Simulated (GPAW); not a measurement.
Runs of GPAW 26.7.0 on AlAs. Symmetry: F-43m, No. 216, cubic system. Conventional cell: a = 5.661 Å, b = 5.661 Å, c = 5.661 Å, α = 90.00°, β = 90.00°, γ = 90.00°. Around As (site symmetry -43m) lie 4 Al at 2.45 Å. Around Al (site symmetry -43m) lie 4 As at 2.45 Å. 

```tsv
task	level	potentials or basis	k mesh	cutoff (eV)	smearing	response ecut	maxiter	response k mesh	response bands	kernels	grid spacing	other keys	mesh quality	gap on the mesh (eV)
dielectric tensor	AM05	PAW data sets generated in the run's folder for this functional, pw	7 × 7 × 7	400	fermi-dirac 0.001 eV	80 eV	150	20 × 20 × 20	24	["RPA"]	-	-	not flagged	(b)
dielectric tensor	RPBE	the program's PAW data sets (release 1.2.1) made for this functional, pw	7 × 7 × 7	400	fermi-dirac 0.001 eV	80 eV	150	20 × 20 × 20	24	["RPA"]	-	-	not flagged	1.62
band structure	PBE	GPAW PAW data sets (gpaw-data 1.2.1), lcao:dzp	8 × 8 × 8	-	fermi-dirac 0.05 eV	-	150	-	-	-	0.2 Å	-	not flagged	(a)
single point	PBE0	GPAW PAW data sets (gpaw-data 1.2.1), pw	4 × 4 × 4	450	fermi-dirac 0.05 eV	-	60	-	-	-	-	-	coarse	2.77
single point	PBE	GPAW PAW data sets (gpaw-data 1.2.1), pw	6 × 6 × 6	600	fermi-dirac 0.05 eV	-	75	-	-	-	-	several, not listed	not flagged	1.43
dielectric tensor	PBEsol	PAW data sets generated in the run's folder for this functional, pw	7 × 7 × 7	400	fermi-dirac 0.001 eV	80 eV	150	20 × 20 × 20	24	["RPA"]	-	-	not flagged	1.43
dielectric tensor	LDA	the program's PAW data sets (release 1.2.1) made for this functional, pw	7 × 7 × 7	400	fermi-dirac 0.001 eV	80 eV	150	20 × 20 × 20	24	["RPA"]	-	-	not flagged	1.45
dielectric tensor	PBE	GPAW PAW data sets (gpaw-data 1.2.1), pw	7 × 7 × 7	400	fermi-dirac 0.001 eV	80 eV	150	20 × 20 × 20	24	["RPA"]	-	-	not flagged	1.54
band structure	PBE	GPAW PAW data sets (gpaw-data 1.2.1), fd	8 × 8 × 8	-	fermi-dirac 0.05 eV	-	150	-	-	-	0.16 Å	-	not flagged	1.43
single point	PBE0	GPAW PAW data sets (gpaw-data 1.2.1), pw	6 × 6 × 6	450	fermi-dirac 0.05 eV	-	60	-	-	-	-	-	not flagged	2.74
```

Alike in all rows: no spin polarisation; cell as given.

Q: Fill in the values left out.

A: (a) 1.47; (b) 1.50.

Caveats: some runs use coarse meshes; the long-wavelength limit can be off by a per cent or two (some runs); the basis of atomic orbitals isn't converged, which shifts pressures, moduli and gaps (some runs); exact exchange converges slowly with the k mesh, and this mesh is small (some runs).

A k mesh can miss the band edges, and the runs leave out spin-orbit coupling on As.

Timing: 10 timed runs behind this (inputs of 2 atoms) took 5.5 s to 18 min of wall time each (median 1.7 min), on 1 to 8 threads or MPI ranks of various Arm Neoverse and Intel Xeon processors. Of these: PBE single point, 5.5 s on one thread; PBE band structure (2 runs), 72 to 96 s each on one thread; PBE0 single point (2 runs), 6.8 to 18 min each on 1 to 8 threads or MPI ranks. Each time covers all that its run computed. The hosts were shared with other jobs, which can slow a run.
